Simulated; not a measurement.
Computed with DFT PBE, scalar-relativistic, plane waves, PAW. Settings: cutoff 420 eV, Γ-centred meshes spaced at most about 0.3 Å⁻¹ (2π included), Gaussian smearing. No spin polarisation.

These are static total energies at zero pressure.

Question: Order these relaxed structures of KCl by energy, lowest first, with the energy over the lowest of them.
A.

```
K Cl
1.0
     0.00000    3.53491    3.53491
     3.53491    0.00000    3.53491
     3.53491    3.53491    0.00000
K Cl
1 1
Cartesian
  5.3024 5.3024 5.3024
  3.5349 3.5349 3.5349
```

B.

```
K Cl
1.0
     3.83521    0.00000    0.00000
     0.00000    3.83521    0.00000
     0.00000    0.00000    3.83521
K Cl
1 1
Cartesian
  0.0000 0.0000 0.0000
  1.9176 1.9176 1.9176
```

C.

```
K Cl
1.0
     2.20598    1.27362   15.46615
    -2.20598    1.27362   15.46615
     0.00000   -2.54725   15.46615
K Cl
4 4
Direct
  0.70579 0.70579 0.70579
  0.53816 0.53816 0.53816
  0.62147 0.62147 0.62147
  0.45488 0.45488 0.45488
  0.99639 0.99639 0.99639
  0.82980 0.82980 0.82980
  0.24645 0.24645 0.24645
  0.08085 0.08085 0.08085
```

D.

```
K Cl
1.0
     0.00000    3.18918    3.18918
     3.18918    0.00000    3.18918
     3.18918    3.18918    0.00000
K Cl
1 1
Direct
  0.00000 0.00000 0.00000
  0.50000 0.50000 0.50000
```

Answer: D (0 meV/atom), C (29 meV/atom), B (78 meV/atom), A (95 meV/atom). Forms: D rock salt type, Fm-3m; C R3m; B caesium chloride type, Pm-3m; A zinc blende type, F-43m. Counting Cl atoms around K (those within 1.25 times the shortest such distance or 1.15 times the sum of covalent radii): D has K 6; C has K 6; B has K 8; A has K 4. Origin: A, invented; B and D, each reached from a cell as deposited in COD, among other starts; C, invented, then shaken at random and relaxed again. Shaken at random and relaxed again, A came back.

Cells without such a test can be saddle points. Some structure types and database cells were kept out of the candidates from the start, so a known form may be missing.
